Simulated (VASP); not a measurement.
Crystal: BiBrO.

```
CELL_PARAMETERS angstrom
3.90751 0.00000 0.00000
0.00000 3.90751 0.00000
0.00000 0.00000 8.23467
ATOMIC_POSITIONS crystal
Bi 0.00000 0.50000 0.15247
Bi 0.50000 0.00000 0.84753
Br 0.00000 0.50000 0.66053
Br 0.50000 0.00000 0.33947
O 0.00000 0.00000 0.00000
O 0.50000 0.50000 0.00000
```

Base run:

| Quantity | Value |
| --- | --- |
| Program | VASP 6.6.1 |
| Functional | PBE |
| Potentials or basis | VASP PAW PBE potentials, release 64 (Bi_d, Br, O) |
| Cutoff | 520 eV |
| k mesh | 4 × 4 × 2 |
| Occupations | gaussian, width 0.03 eV |
| Spin | no spin polarisation |

Its results: band gap on the k mesh 2.33 eV, indirect (least direct gap 2.43 eV); pressure 3.9 GPa; largest force 0.271 eV/Å.

After a change of settings the same cell gave: band gap on the k mesh 3.93 eV, indirect (least direct gap 4.08 eV); pressure 0.5 GPa; largest force 0.280 eV/Å. Which change was it?
A. functional from PBE to PBE-EpsX
B. functional from PBE to HSE06
C. functional from PBE to PBE0

C.

PBE0 gives the wider gap, since exact exchange removes part of the self-interaction.

Caveats: spin-orbit coupling is left out, which as a rule narrows the gap of such compounds by several tenths of an eV; the PAW data sets were made with another functional, which shifts forces and pressure a little (some runs).

Wall time of the runs with 6 atoms in the input: PBE band structure, 25 s; PBE0 band structure, 20 min; HSE06 band structure, 22 min; PBE-EpsX band structure, 32 min. They ran on 4 MPI ranks of AMD EPYC 7R13 (Zen 3). Launch command: `mpirun -np 4 vasp_std > vasp.out`. The times give a sense of scale, and aren't a controlled comparison. The hosts were shared with other jobs, which can slow a run.
